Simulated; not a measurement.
A crystal relaxed with r2SCAN has space group P3m1 (No. 156) and a = 4.348 Å, c = 6.895 Å.

```tsv
atom	site	x	y	z
Y	1a	0.0000	0.0000	0.9901
Cu	1b	0.3333	0.6667	0.3652
Xx	1b	0.3333	0.6667	0.7443
Xx	1c	0.6667	0.3333	0.2664
```

r2SCAN gives an indirect gap of 0.83 eV, from Γ to L; the least direct gap is 1.66 eV at L. HSE06 gives an indirect gap of 1.19 eV, from Γ to L; the least direct gap is 2.12 eV at Γ. Meshes: r2SCAN 12×12×4, HSE06 6×6×4.

Task: Which element is Xx?
A. Se
B. S
C. Te
D. O

Result: C. Xx is Te: YCuTe2 (P3m1) from a database structure. Around Y lie 6 Te at 3.03–3.15 Å; around Cu lie 4 Te at 2.60–2.61 Å; around Te lie 1 Cu at 2.61 Å and 3 Y at 3.03 Å; around Te lie 3 Cu at 2.60 Å and 3 Y at 3.15 Å.

(Simulation; spin polarisation is off.)

Spin-orbit coupling is left out, which matters wherever the heavy atoms make up the band edges.

The meshes of the hybrids are coarse, so their gaps aren't converged to the digits shown.

Timing: 7 timed runs behind this (inputs of 4 atoms) took 16 s to 4.7 min of wall time each (median 41 s), on 2 threads of Arm Neoverse V2. The hosts were shared with other jobs. The program was a development build.
